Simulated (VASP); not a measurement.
A calculation with VASP 6.6.1 of SnP (native input, structure from a POSCAR):

File INCAR:

```
SYSTEM = SnP
PREC = Accurate
ENCUT = 550
EDIFF = 1E-6
ISMEAR = 0
SIGMA = 0.02
LREAL = .FALSE.
LASPH = .TRUE.
NELM = 100
ALGO = Fast
ISIF = 2
LWAVE = .FALSE.
LCHARG = .FALSE.
GGA = CA
NBANDS = 16
```

Contents of KPOINTS:

```
Automatic mesh
0
G
  10 10 10
  0 0 0
```

POSCAR

```
SnP
4.0727
   -0.471515771159      0.471515771159      0.745215976551
    0.471515771159     -0.471515771159      0.745215976551
    0.471515771159      0.471515771159     -0.745215976551
Sn P
1 1
Direct
    0.0006089000      0.0006089000      0.0000000000
    0.5713921000      0.5713921000      0.0000000000
```

Potentials or basis: VASP PAW LDA potentials, release 64 (Sn_d_GW, P_GW).

Run with:

```sh
$ cat potpaw_LDA.64/Sn_d_GW/POTCAR potpaw_LDA.64/P_GW/POTCAR > POTCAR
$ mpirun -np 1 vasp_std > vasp.out
```

The cell comes from a database or a generator and needn't be the stable form of this composition.

Problem. Write the same calculation in another form: ASE script, Cartesian positions.

Solution. As run:

Contents of run.py:

```python
from ase.calculators.vasp import Vasp
from ase.dft.bandgap import bandgap
from ase.io import read

atoms = read('SnP.xyz')
calc = Vasp(
    directory='calc',
    xc='lda',
    pp='LDA',
    setups='gw',
    prec='Accurate',
    encut=550,
    ediff=1e-06,
    ismear=0,
    sigma=0.02,
    lreal=False,
    lasph=True,
    nelm=80,
    algo='Fast',
    isif=2,
    lwave=False,
    lcharg=True,
    lelf=True,
    lvhar=True,
    kpts=[10, 10, 10],
    gamma=True,
)
atoms.calc = calc

print('energy (eV):', atoms.get_potential_energy())
print('free energy (eV):', atoms.get_potential_energy(force_consistent=True))
print('forces (eV/A):')
print(atoms.get_forces())
print('stress (eV/A^3, Voigt):', atoms.get_stress())
print('Fermi level (eV):', calc.get_fermi_level())
gap, top, bottom = bandgap(calc)
print('band gap (eV):', gap, 'from (spin, k, band)', top, 'to', bottom)
```

SnP.xyz

```xyz
2
Lattice="-1.9203422812 1.9203422812 3.0350411077 1.9203422812 -1.9203422812 3.0350411077 1.9203422812 1.9203422812 -3.0350411077" Properties=species:S:1:pos:R:3 pbc="T T T"
Sn     0.0000000000      0.0000000000      0.0036960731
P      0.0000000000      0.0000000000      3.4683970242
```

Potentials or basis: VASP PAW LDA potentials, release 64 (Sn_d_GW, P_GW).

The run is started by

```console
$ python run.py
```

Both were run:

|  | native input, structure from a POSCAR | ASE script, Cartesian positions |
| --- | --- | --- |
| Pressure | -2.7 GPa | -3.1 GPa |
| Largest force | 0.056 eV/Å | 0.057 eV/Å |
| Band gap on the k mesh | none (metal or under the smearing width) | none (metal or under the smearing width) |

Keys that steer only the numerical path or the files written may differ.

Timing: of two timed runs behind this (LDA single point; inputs of 2 atoms), the shorter took 3 min of wall time and the longer 4.4 min, on one MPI rank of Intel Xeon Platinum 8488C (Sapphire Rapids). The hosts were shared with other jobs.
